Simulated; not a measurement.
Crystal: CuCl.

```
Cu Cl
1.0
     3.91000    0.00000    0.00000
    -1.95500    3.38616    0.00000
     0.00000    0.00000    6.42000
Cu Cl
2 2
Direct
  0.66667 0.33333 0.50000
  0.33333 0.66667 0.00000
  0.66667 0.33333 0.88500
  0.33333 0.66667 0.38500
```

Program: an electronic-structure code. Alike in all runs: task band structure; potentials or basis built-in PAW; no spin polarisation; cell as given; k mesh 4 × 4 × 2; smearing fermi-dirac 0.05 eV; the mesh is coarse, so values aren't converged.

Question: Order these runs on this cell by their pressure, lowest first.
A. level HF; cutoff (eV) 420
B. level r2SCAN50; cutoff (eV) 500
C. level B3LYP; cutoff (eV) 420
D. level HSEsol; cutoff (eV) 420

Answer: D (-4.4 GPa), B (-1.8 GPa), C (0.4 GPa), A (6.9 GPa).

Caveats: all runs use coarse meshes; the PAW data sets come from PBE, with cores solved anew for the run's functional, which leaves a small shift of forces and pressure; the thresholds are loose for stress.

Cost: 4 timed runs behind this (inputs of 4 atoms) took 34 s to 5 min of wall time each, on 2 threads of AMD EPYC 7R13 (Zen 3) or Intel Xeon Platinum 8259CL (Skylake/Cascade Lake), plus one NVIDIA H100 GPU for 3 of the runs. The hosts were shared, and the program was a development build.
